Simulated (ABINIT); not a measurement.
LaS:

```
La S
1.0
     0.00000    2.92700    2.92700
     2.92700    0.00000    2.92700
     2.92700    2.92700    0.00000
La S
1 1
Cartesian
  0.0000 0.0000 0.0000
  2.9270 2.9270 2.9270
```

Base run:

```yaml
Program: ABINIT 10.8.3 (patched build)
Functional: PBEsol
Potentials_or_basis: JTH PAW PBE v2.0
Cutoff: 680 eV
k_mesh: 6 × 6 × 6
Occupations: fermi-dirac, width 0.05 eV
Spin: no spin polarisation
```

Its results: band gap on the k mesh none (metal or under the smearing width); pressure -1.9 GPa.

**Question.** After a change of settings the same cell gave: band gap on the k mesh none (metal or under the smearing width); pressure -1.1 GPa. Which change was it?
A. k mesh from 6 × 6 × 6 to 3 × 3 × 3
B. functional from PBEsol to PW91; k mesh from 6 × 6 × 6 to 8 × 8 × 8
C. functional from PBEsol to BP86; k mesh from 6 × 6 × 6 to 8 × 8 × 8

**Answer.** A.

Caveats: some runs use coarse meshes; the PAW data sets were made with another functional, which shifts forces and pressure a little.

Runs at the PBE level aren't shown here.

Wall time of the runs with 2 atoms in the input: PBEsol single point (2 runs), 9.9 to 20 s each; BP86 band structure, 1.7 min; PW91 band structure, 1.8 min; PBEsol band structure, 2.2 min. They ran on one thread of Arm Neoverse V2. The times give a sense of scale, and aren't a controlled comparison. The hosts were shared with other jobs.
